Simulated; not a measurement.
## Vibrational response of NaNbO$_{3}$ at 7 GPa

Theory: DFT PBE, scalar-relativistic, plane waves, PAW. Settings: 420 eV plane-wave cutoff, Γ-centred 8×8×8 mesh, fixed occupations. No spin polarisation. Phonons by linear response, acoustic sum rule imposed.

The cell, relaxed at 7 GPa:
```
Na Nb O
1.0
     3.92926    0.00000    0.00000
     0.00000    3.92926    0.00000
     0.00000    0.00000    3.92926
Na Nb O
1 1 3
Direct
  0.00000 0.00000 0.00000
  0.50000 0.50000 0.50000
  0.50000 0.50000 0.00000
  0.00000 0.50000 0.50000
  0.50000 0.00000 0.50000
```

Other phases may be more stable at this pressure.

(1) Is this structure stable against zone-centre distortions?

(2) List the optical modes at Γ without the LO field (i marks imaginary ones).

Results:

(1) No: 3 of the 12 optical modes are imaginary.

(2)
| frequency (cm⁻¹) | degeneracy | IR intensity of the level ((D/Å)²/amu) |
| --- | --- | --- |
| 168i | 3 | 194.05 |
| 125 | 3 | 2.79 |
| 146 | 3 | 0.00 |
| 559 | 3 | 124.01 |

Cost: 1 run of about 8.8 core-minutes, on Arm Neoverse N1 (shared hosts).